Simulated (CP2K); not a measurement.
**LiPb in CP2K: the effect of functional**

LiPb:

```
CELL_PARAMETERS angstrom
3.54184 0.00000 0.00000
0.03093 3.54171 0.00000
0.03093 0.03067 3.54157
ATOMIC_POSITIONS crystal
Pb 0.00000 0.00000 0.00000
Li 0.50000 0.50000 0.50000
```

Alike in all runs:

```yaml
Program: CP2K 2026.2
Task: atomic charges
Potentials_or_basis: POTENTIAL_UZH Pb GTH-PBE-q4, Li GTH-PBE-q3; TZVP-MOLOPT-PBE-GTH basis
Density_cutoff: 9184 eV
k_mesh: 8 × 8 × 8
Occupations: fermi-dirac, width 0.05 eV
Spin: no spin polarisation
```

```tsv
functional	pressure (GPa)
PBE	1.5
LDA	0.6
PBEsol	1.0
BEEF-vdW	1.3
WC	1.3
HLE16	?
MS2	2.0
```

**Question.** What does the run with functional HLE16 give?

**Answer.** Pressure -4.9 GPa.

Caveats: the basis of atomic orbitals isn't converged, which shifts pressures, moduli and gaps; the potentials were made for another functional, which shifts forces and pressure (some runs); the potentials were made for a functional far from this one (some runs).

Time and hardware: 7 timed runs behind this (inputs of 2 atoms) took 14 to 33 s of wall time each (median 15 s), on one thread of Arm Neoverse V2. Launch command: `OMP_NUM_THREADS=1 cp2k.psmp -i lipb_charges.inp -o lipb_charges.out`. The hosts were shared with other jobs.
